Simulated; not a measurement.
**LaTaO$_{4}$ (Cmc2_1) at 2 levels of theory**

One geometry, relaxed with PBE; plane waves with PAW potentials, scalar-relativistic. No spin polarisation. Gaps are the least over mesh and band path; pressure is positive in compression.

Space group Cmc2_1 (No. 36). a = 3.969 Å, b = 14.982 Å, c = 5.669 Å, α = 90.00°, β = 90.00°, γ = 90.00°
| atom | site | symmetry | x | y | z |
| --- | --- | --- | --- | --- | --- |
| La | 4a | m.. | 0.5000 | 0.6754 | 0.8299 |
| Ta | 4a | m.. | 0.5000 | 0.9155 | 0.7811 |
| O | 4a | m.. | 0.5000 | 0.8017 | 0.5717 |
| O | 4a | m.. | 0.5000 | 0.8366 | 0.0479 |
| O | 4a | m.. | 0.0000 | 0.9115 | 0.7455 |
| O | 4a | m.. | 0.5000 | 0.9716 | 0.4418 |

| level | cutoff (eV) | k mesh | gap (eV) | pressure (GPa) |
| --- | --- | --- | --- | --- |
| PBE | 420 | 6×6×4 | 3.46 | 0.0 |

Task: What comes out on the same cell with r2SCAN?

Result:
```
 level  cutoff (eV)  k mesh  gap (eV)  pressure (GPa)
r2SCAN          500   6×6×4      3.90            -3.7
```

Spin-orbit coupling matters for the bands of heavy elements and is left out.

It was relaxed from a cell as deposited in COD.

Wall times with 12 atoms in the input, where recorded: PBE cell relaxation, 6.1 min; PBE single point, 6.8 min; r2SCAN single point, 11 min. They ran on one thread of Arm Neoverse V1. Each time covers all that its run computed. The hosts were shared with other jobs. The program was a development build.
